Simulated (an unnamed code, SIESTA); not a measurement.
# PdRh: programs and potentials compared

```
CELL_PARAMETERS angstrom
1.37921 0.79629 4.49525
-1.37921 0.79629 4.49525
0.00000 -1.59258 4.49525
ATOMIC_POSITIONS crystal
Pd 0.00000 0.00000 0.00000
Rh 0.50000 0.50000 0.50000
```

The cell comes from a database or a generator and needn't be the stable form of this composition.

Alike in all runs: task band structure; functional PBEsol; k mesh 11 × 11 × 11; occupations fermi-dirac, width 0.05 eV; no spin polarisation; no spin-orbit coupling. Pressure is positive in compression and, in plane waves, holds the error of the finite cutoff, which the unnamed code's Pulay term estimates and takes out.

```
                                                                                      program and potentials  plane-wave cutoff (eV)         notes  pressure (GPa)
SIESTA, files PseudoDojo sr-pbesol-0.4.1-standard, DZP (energy shift 0.003 Ry; two zetas on semicore shells)                       -  atomic basis           -9.76
                                                             unnamed, all-electron LAPW, scalar-relativistic                       -             -          -11.74
                                                                  unnamed, PAW datasets made for the crystal                     260             -          -11.74
```

The pressure spans -11.74 (unnamed code, all-electron LAPW, scalar-relativistic) to -9.76 GPa (SIESTA, files PseudoDojo sr-pbesol-0.4.1-standard, DZP (energy shift 0.003 Ry; two zetas on semicore shells)), with all-electron results at -11.74. The cell lies far from this level's equilibrium. Rows in atomic bases carry the error of their basis and grid, which can be large.

Differences between rows come from potentials, basis sets and numerical settings, since the functional is the same but for its coding. Runs on potential files found faulty are left out.

Wall-clock times with 2 atoms in the input: PBEsol band structure in the unnamed code (2 runs), 1.8 to 1.9 min each on one thread of Intel Xeon at 2.5 GHz (Skylake/Cascade Lake). Each time covers all that its run computed. The hosts were shared, and the unnamed code was a development build.
